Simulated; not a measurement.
# Sensitivity of the gradients in Li₈CeO₆ to the input

Cell: a Materials Project structure (computed, not necessarily an observed phase), atoms as given.

Space group R-3:H (No. 148); a = 5.5673, c = 16.0345 Å, γ = 120.00°.

```
site  Wyckoff  site symmetry       x       y       z
 Li1       6c             3.  0.0000  0.0000  0.3549
 Li2      18f              1  0.9613  0.3152  0.5425
  Ce       3a            -3.  0.0000  0.0000  0.0000
   O      18f              1  0.6611  0.9792  0.5808
```

One atom of each set is listed; the run and its k-mesh use a cell of 15 atoms with edges of 6.24, 6.24, 6.24 Å.

Reference run. Level of theory: DFT, PBE, plane waves and PAW, scalar-relativistic, 420 eV cutoff, Γ-centred 4×4×4 k-points, Fermi–Dirac smearing 0.02 eV.

(1) The input is changed as follows: `kpoints.mp_grid.shift`: not typed → [0.5, 0.5, 0.5]; `hamiltonian.hubbard`: not typed → {sites: [{species: Ce, l: f, u_eff: 6.0}], double_counting: amf}. What happens to V_zz (10²¹ V/m²) and η?

## Answers

(1) 

| site | V_zz reference | η reference | V_zz changed | η changed |
| --- | --- | --- | --- | --- |
| Li1 | 0.066 | 0.00 | 0.066 | 0.00 |
| Li2 | -0.12 | 0.59 | -0.12 | 0.60 |
| Ce | -11.63 | 0.00 | -12.31 | 0.00 |
| O | -1.64 | 0.32 | -1.30 | 0.40 |

The largest change of V_zz is on Ce, from -11.63 to -12.31. In per cent, |V_zz| changes by +6 on Ce, -20 on O (all sites that start above 0.5). SCF iterations: 6 and 10.

On the reference run: Without spin–orbit coupling the gradients at and beside Ce can be off by some per cent, at some sites by more. With these PAW files V_zz is typically within 2 to 3 % of all-electron values, but misses above 10 % occur on Li.

Of two timed runs behind this (inputs of 15 atoms), the shorter took 10 s of wall time and the longer 12 s, on one thread of Arm Neoverse V2. Launch command: `dft run input.yaml --threads 1 --pin off --max-ram 2560MiB --backend cpu --events-out ev --progress --plain --runs-dir out`. The hosts were shared, and the program was a development build.
